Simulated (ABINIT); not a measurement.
TaC:

```
CELL_PARAMETERS angstrom
0.00000 2.22300 2.22300
2.22300 0.00000 2.22300
2.22300 2.22300 0.00000
ATOMIC_POSITIONS crystal
Ta 0.00000 0.00000 0.00000
C 0.50000 0.50000 0.50000
```

Base run:

```yaml
Program: ABINIT 10.8.3 (patched build)
Functional: PBE
Potentials_or_basis: PseudoDojo NC SR PBE v0.4.1 standard
Cutoff: 1116 eV
k_mesh: 10 × 10 × 10
Occupations: fermi-dirac, width 0.05 eV
Spin: no spin polarisation
```

Its results: band gap on the k mesh none (metal or under the smearing width); pressure 6.4 GPa.

Q: After a change of settings the same cell gave: band gap on the k mesh none (metal or under the smearing width); pressure -1.3 GPa. Which change was it?
A. potentials or basis from PseudoDojo NC SR PBE v0.4.1 standard to JTH PAW PBE v2.0; cutoff from 1116 eV to 517 eV; k mesh from 10 × 10 × 10 to 13 × 13 × 13
B. functional from PBE to LDA; potentials or basis from PseudoDojo NC SR PBE v0.4.1 standard to JTH PAW LDA v2.0; cutoff from 1116 eV to 544 eV
C. functional from PBE to PBEsol; potentials or basis from PseudoDojo NC SR PBE v0.4.1 standard to JTH PAW PBE v2.0; cutoff from 1116 eV to 517 eV
D. functional from PBE to LDA-PZ; potentials or basis from PseudoDojo NC SR PBE v0.4.1 standard to JTH PAW LDA v2.0; cutoff from 1116 eV to 544 eV

A: C.

Caveats: spin-orbit coupling is left out, which moves the levels of the heavy elements; the PAW data sets were made with another functional, which shifts forces and pressure a little (some runs).

Wall times with 2 atoms in the input: PBE single point, 22 s; LDA band structure, 24 s; LDA-PZ band structure, 27 s; PBEsol band structure, 31 s; PBE band structure, 74 s. They ran on one thread of Arm Neoverse V2. Launch command: `abinit run.abi > log 2>&1`. This isn't a like-for-like benchmark. The hosts were shared with other jobs, which can slow a run.
